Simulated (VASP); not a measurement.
The system is LaS.

```xyz
2
Lattice="0.0000 2.9416 2.9416 2.9416 0.0000 2.9416 2.9416 2.9416 0.0000" Properties=species:S:1:pos:R:3 pbc="T T T"
La    0.0000    0.0000    0.0000
S     2.9416    2.9416    2.9416
```

* Program: VASP 6.6.1
* Task: relaxation of cell and atoms
* Functional: PBE
* Dispersion: D3(BJ)
* Potentials or basis: VASP PAW PBE potentials, release 64 (La, S)
* Cutoff: 600 eV
* k mesh: 12 × 12 × 12
* Occupations: gaussian, width 0.1 eV
* Spin: no spin polarisation

At the start: pressure -2.9 GPa; volume 25.45 Å³/atom.

**Question.** Where does the relaxation end?

**Answer.** Over 3 steps the energy falls by 8.2 meV/atom and the volume is 24.57 Å³/atom (-3.5 %); space group Fm-3m (No. 225, to 0.05 Å).

Step by step:
| step | energy change (eV) | largest force (eV/Å) | pressure (GPa) | volume (Å³) |
| --- | --- | --- | --- | --- |
| 1 | 0.0000 | 0.0000 | -2.85 | 50.91 |
| 2 | -0.0035 | 0.0000 | 2.86 | 47.64 |
| 3 | -0.0164 | 0.0000 | -0.01 | 49.13 |

Final structure:
```cif
data_structure
_symmetry_space_group_name_H-M 'P 1'
_symmetry_Int_Tables_number 1
_cell_length_a 4.1111
_cell_length_b 4.1111
_cell_length_c 4.1111
_cell_angle_alpha 60.000
_cell_angle_beta 60.000
_cell_angle_gamma 60.000
_cell_volume 49.13
loop_
_atom_site_label
_atom_site_type_symbol
_atom_site_fract_x
_atom_site_fract_y
_atom_site_fract_z
_atom_site_occupancy
La1 La 0.00000 0.00000 0.00000 1
S1 S 0.50000 0.50000 0.50000 1
```

Caveat: pairwise dispersion overbinds metals, which lowers pressure and volume.

Run time: the PBE+D3(BJ) cell relaxation behind this (2 atoms in its input) took 3.8 min on one MPI rank of Intel Xeon Platinum 8259CL (Skylake/Cascade Lake). Launch command: `mpirun -np 1 vasp_std > vasp.out`. The host was shared with other jobs, which can slow a run.
